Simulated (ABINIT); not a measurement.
# HgSe (Fm-3m) in ABINIT: phonons with PBE

Aim: the phonons of HgSe with PBE.

Everything below comes from runs of ABINIT 10.8.3 (patched build). Logs are shortened: lines on timing, memory, paths and dates and some standing lists are left out, and cuts for length are marked. The log counts tension as positive stress, the text compression.

## (1) The undisturbed crystal

Symmetry: Fm-3m, No. 225, cubic system. Conventional cell: a = 5.809 Å, b = 5.809 Å, c = 5.809 Å, α = 90.00°, β = 90.00°, γ = 90.00°. Hg (site symmetry m-3m) is surrounded by 6 Se at 2.90 Å. Se (site symmetry m-3m) has 6 Hg at 2.90 Å as nearest neighbours.

Measurements of this composition are mostly on another form, of space group No. 216.

## (2) Phonons, PBE (cell relaxed at zero pressure by an earlier run)

Contents of run.abi:

```
ndtset 2

pp_dirpath "./"
pseudos "Hg.GGA_PBE-JTH.xml, Se.GGA_PBE-JTH.xml"

acell 3*1.0
rprim
     0.0000000000     5.4723214461     5.4723214461
     5.4723214461     0.0000000000     5.4723214461
     5.4723214461     5.4723214461     0.0000000000
ntypat 2
znucl 80 34
natom 2
typat 1 2
chkprim 0
chksymtnons 0
tolsym 1.0e-6
xred
            0.0            0.0            0.0
            1/2            1/2            1/2

ecut 19.0
pawecutdg 38.0
pawxcdev 0
ecutsm 0.5

ngkpt 6 6 6
nshiftk 4
shiftk
     0.5000000000     0.5000000000     0.5000000000
     0.5000000000     0.0000000000     0.0000000000
     0.0000000000     0.5000000000     0.0000000000
     0.0000000000     0.0000000000     0.5000000000

ixc 11

nband 17
occopt 3
tsmear 0.1 eV

nstep 80

prteig 0
prtebands 0
prtwf 0
prtden 0
prtpot 0

kptopt1 1
tolvrs1 1.0e-11
prtwf1 1
tolwfr1 1.0e-14
nbdbuf1 4
nline1 6

rfphon2 1
rfatpol2 1 2
rfdir2 1 1 1
getwfk2 1
kptopt2 2
nqpt2 1
qpt2 0.0 0.0 0.0
tolvrs2 1.0e-8
```

Contents of mrgddb.in:

```
merged_DDB
HgSe
2
runo_DS1_DDB
runo_DS2_DDB
```

Contents of anaddb.abi:

```
ddb_filepath "merged_DDB"
output_file "anaddb.abo"
outdata_prefix "ana"
asr 1
chneut 0
dipdip 0
dieflag 0
enunit 0
eivec 1
nph1l 1
qph1l 0.0 0.0 0.0 1.0
```

Potentials or basis: JTH PAW PBE v2.0.

Command:

```sh
$ abinit run.abi > log 2>&1
$ mrgddb < mrgddb.in > mrgddb.log 2>&1
$ anaddb anaddb.abi > anaddb.log 2>&1
```

run.abo:

```text
.Version 10.8.3 of ABINIT
 DATASET    1 : space group Fm -3 m (#225); Bravais cF (face-center cubic)
================================================================================
 Values of the parameters that define the memory need for DATASET  1.
     intxc =       0    ionmov =       0      iscf =      17    lmnmax =      18
     lnmax =       6     mgfft =      32  mpssoang =       3    mqgrid =    3001
     natom =       2  nloc_mem =       2    nspden =       1   nspinor =       1
    nsppol =       1      nsym =      48    n1xccc =       1    ntypat =       2
    occopt =       3   xclevel =       2
       mpw =        1314          nfft =       32768          nkpt =          28
 PAW method is used; the additional fine FFT grid is defined by:
   mgfftf=        45    nfftf =     91125
================================================================================
================================================================================

 DATASET    2 : space group Fm -3 m (#225); Bravais cF (face-center cubic)
================================================================================
 Values of the parameters that define the memory need for DATASET  2 (RF).
     intxc =       0      iscf =       7    lmnmax =      18     lnmax =       6
     mgfft =      32  mpssoang =       3    mqgrid =    3001     natom =       2
  nloc_mem =       2    nspden =       1   nspinor =       1    nsppol =       1
      nsym =      48    n1xccc =       1    ntypat =       2    occopt =       3
   xclevel =       2
      nfft =       32768          nkpt =         432
================================================================================
================================================================================

--------------------------------------------------------------------------------
------------- Echo of variables that govern the present computation ------------
--------------------------------------------------------------------------------
 -outvars: echo values of preprocessed input variables --------
            acell      1.0000000000E+00  1.0000000000E+00  1.0000000000E+00 Bohr
              amu      2.00590000E+02  7.89600000E+01
          chkprim           0
      chksymtnons           0
             ecut      1.90000000E+01 Hartree
           ecutsm      5.00000000E-01 Hartree
           getwfk1          0
           getwfk2          1
             iscf1         17
             iscf2          7
              ixc          11
           jdtset        1    2
                       outvar_i_n : Printing only first  50 k-points.
           kptopt1          1
           kptopt2          2
         kptrlatt        6   -6    6     -6    6    6     -6   -6    6
          kptrlen      6.56678574E+01
            natom           2
            nband1         17
            nband2         17
           nbdbuf1          4
           nbdbuf2          2
           ndtset           2
            ngfft          32      32      32
          ngfftdg          45      45      45
             nkpt1         28
             nkpt2        432
            nline1          6
            nline2          4
             nqpt1          0
             nqpt2          1
            nstep          80
             nsym          48
           ntypat           2
                       prtocc : prtvol=0, do not print more k-points.
           occopt           3
        optdriver1          0
        optdriver2          1
        pawecutdg      3.80000000E+01 Hartree
         pawxcdev           0
           prtden           0
        prtebands           0
           prteig           0
            prtwf1          1
            prtwf2          0
           rfphon1          0
           rfphon2          1
            rprim      0.0000000000E+00  5.4723214461E+00  5.4723214461E+00
                       5.4723214461E+00  0.0000000000E+00  5.4723214461E+00
                       5.4723214461E+00  5.4723214461E+00  0.0000000000E+00
           shiftk      5.00000000E-01  5.00000000E-01  5.00000000E-01
          spgroup         225
           tolsym      1.00000000E-06
           tolvrs1     1.00000000E-11
           tolvrs2     1.00000000E-08
           tolwfr1     1.00000000E-14
           tolwfr2     0.00000000E+00
[... 294 lines left out ...]
 So, its SCF calculation is not needed.

--------------------------------------------------------------------------------
 Perturbation wavevector (in red.coord.)   0.000000  0.000000  0.000000
 Perturbation : displacement of atom   1   along direction   1
 Found     4 symmetries that leave the perturbation invariant.
 symkpt : the number of k-points, thanks to the symmetries,
 is reduced to   126 .

--------------------------------------------------------------------------------

--------------------------------------------------------------------------------

 dfpt_looppert : total number of electrons, from k and k+q
  fully or partially occupied states are    1.800000E+01 and    1.800000E+01.
 Initialisation of the first-order wave-functions :
  ireadwf=   0

--- !BeginCycle
iteration_state: {dtset: 2, }
solver: {iscf: 7, nstep: 80, nline: 4, wfoptalg: 10, }
tolerances: {tolvrs: 1.00E-08, }
...

     iter   2DEtotal(Ha)        deltaE(Ha) residm    vres2
-ETOT  1   685.05721525668     -9.361E+02 3.760E+00 3.592E+06
 ETOT  2   57.786135013485     -6.273E+02 1.410E+00 2.832E+05
 ETOT  3   1.3133210592833     -5.647E+01 4.738E-01 2.094E+03
 ETOT  4  0.99484079879069     -3.185E-01 2.371E-02 3.706E+02
 ETOT  5  0.93007714154972     -6.476E-02 4.942E-03 1.443E+01
 ETOT  6  0.92747656487502     -2.601E-03 5.721E-04 8.417E-01
 ETOT  7  0.92732675127293     -1.498E-04 1.995E-04 3.500E-02
 ETOT  8  0.92732132220551     -5.429E-06 5.417E-05 1.519E-03
 ETOT  9  0.92732117131307     -1.509E-07 1.898E-05 1.135E-04
 ETOT 10  0.92732116374562     -7.567E-09 5.436E-06 1.068E-05
 ETOT 11  0.92732116308760     -6.580E-10 1.894E-06 9.434E-07
 ETOT 12  0.92732116304121     -4.638E-11 5.732E-07 8.043E-08
 ETOT 13  0.92732116304440      3.183E-12 1.967E-07 7.260E-09

 At SCF step   13       vres2   =  7.26E-09 < tolvrs=  1.00E-08 =>converged.
================================================================================

 ----iterations are completed or convergence reached----

 Mean square residual over all n,k,spin=   19.428E-11; max=  19.669E-08

 2DEtotal=    0.9273211630E+00 Ha. Also 2DEtotal=    0.252336943417E+02 eV
    (2DErelax=   -1.6202392833E+03 Ha. 2DEnonrelax=    1.6211666044E+03 Ha)
    (  non-var. 2DEtotal :    9.2703542347E-01 Ha)

--------------------------------------------------------------------------------
 Perturbation wavevector (in red.coord.)   0.000000  0.000000  0.000000
 Perturbation : displacement of atom   2   along direction   1
 Found     4 symmetries that leave the perturbation invariant.
 symkpt : the number of k-points, thanks to the symmetries,
 is reduced to   126 .

--------------------------------------------------------------------------------

--------------------------------------------------------------------------------

 dfpt_looppert : total number of electrons, from k and k+q
  fully or partially occupied states are    1.800000E+01 and    1.800000E+01.
 Initialisation of the first-order wave-functions :
  ireadwf=   0

--- !BeginCycle
iteration_state: {dtset: 2, }
solver: {iscf: 7, nstep: 80, nline: 4, wfoptalg: 10, }
tolerances: {tolvrs: 1.00E-08, }
...

     iter   2DEtotal(Ha)        deltaE(Ha) residm    vres2
-ETOT  1   67.718921366213     -1.062E+02 9.559E-01 3.493E+05
 ETOT  2   5.0470867524377     -6.267E+01 8.020E-02 2.379E+04
 ETOT  3   1.0192819917485     -4.028E+00 2.500E-02 4.362E+02
 ETOT  4  0.94076599271776     -7.852E-02 4.451E-03 1.157E+01
 ETOT  5  0.93929642607034     -1.470E-03 6.493E-04 8.101E-01
 ETOT  6  0.93912515228894     -1.713E-04 4.540E-05 2.037E-02
 ETOT  7  0.93912154150414     -3.611E-06 9.959E-06 7.572E-04
 ETOT  8  0.93912135687893     -1.846E-07 2.808E-06 4.438E-05
 ETOT  9  0.93912134427441     -1.260E-08 5.695E-07 2.979E-06
 ETOT 10  0.93912134316483     -1.110E-09 1.729E-07 1.954E-07
 ETOT 11  0.93912134304034     -1.245E-10 3.460E-08 1.918E-08
 ETOT 12  0.93912134301317     -2.717E-11 1.072E-08 1.438E-09

 At SCF step   12       vres2   =  1.44E-09 < tolvrs=  1.00E-08 =>converged.
================================================================================

 ----iterations are completed or convergence reached----

 Mean square residual over all n,k,spin=   18.078E-12; max=  10.720E-09

 2DEtotal=    0.9391213430E+00 Ha. Also 2DEtotal=    0.255547935966E+02 eV
    (2DErelax=   -1.7297841095E+02 Ha. 2DEnonrelax=    1.7391753229E+02 Ha)
    (  non-var. 2DEtotal :    9.3900478215E-01 Ha)

================================================================================

 ---- first-order wavefunction calculations are completed ----

 ==> Compute Derivative Database <==

  Dynamical matrix, in cartesian coordinates,
   if specified in the inputs, asr has been imposed
     j1       j2             matrix element
  dir pert dir pert     real part    imaginary part

   1    1   1    1         0.0156789063         0.0000000000
   1    1   1    2        -0.0156789063         0.0000000000

   2    1   2    1         0.0156789063         0.0000000000
   2    1   2    2        -0.0156789063         0.0000000000
[... 10 lines left out ...]
   3    2   3    1        -0.0156788744         0.0000000000
   3    2   3    2         0.0156788744         0.0000000000

  Phonon wavevector (reduced coordinates) :  0.00000  0.00000  0.00000
 Phonon energies in Hartree :
   0.000000E+00  0.000000E+00  0.000000E+00  3.896270E-04  3.896270E-04
   3.896270E-04
 Phonon frequencies in cm-1    :
   0.000000E+00  0.000000E+00  0.000000E+00  8.551324E+01  8.551324E+01
   8.551324E+01

== END DATASET(S) ==============================================================
================================================================================

 -outvars: echo values of variables after computation  --------
            acell      1.0000000000E+00  1.0000000000E+00  1.0000000000E+00 Bohr
           etotal1    -5.1802763304E+01
           etotal2     9.3912134301E-01
            fcart1    -0.0000000000E+00 -0.0000000000E+00 -0.0000000000E+00
                      -0.0000000000E+00 -0.0000000000E+00 -0.0000000000E+00
            fcart2     0.0000000000E+00  0.0000000000E+00  0.0000000000E+00
                       0.0000000000E+00  0.0000000000E+00  0.0000000000E+00
            rprim      0.0000000000E+00  5.4723214461E+00  5.4723214461E+00
                       5.4723214461E+00  0.0000000000E+00  5.4723214461E+00
                       5.4723214461E+00  5.4723214461E+00  0.0000000000E+00
           strten1    -1.1615725971E-05 -1.1615725971E-05 -1.1615725971E-05
                       0.0000000000E+00  0.0000000000E+00  0.0000000000E+00
           strten2     0.0000000000E+00  0.0000000000E+00  0.0000000000E+00
                       0.0000000000E+00  0.0000000000E+00  0.0000000000E+00
           xangst      0.0000000000E+00  0.0000000000E+00  0.0000000000E+00
                       2.8958277980E+00  2.8958277980E+00  2.8958277980E+00
             xred      0.0000000000E+00  0.0000000000E+00  0.0000000000E+00
                       5.0000000000E-01  5.0000000000E-01  5.0000000000E-01
 Calculation completed.
```

Run time: 4.7 min. Hardware: 1 thread of Intel Xeon Platinum 8488C (Sapphire Rapids), shared host; peak memory 0.71 GiB.

Results:

* Free energy: -1409.6250 eV
* Pressure: 0.3 GPa
* Highest phonon frequency at Γ, LO-TO splitting left out: 86 cm⁻¹

Phonon frequencies in cm⁻¹ (negative: imaginary):
```csv
q point,frequencies
"(0.000, 0.000, 0.000)",0 0 0 86 86 86
```

Spin-orbit coupling is left out, which matters for the levels of Hg.
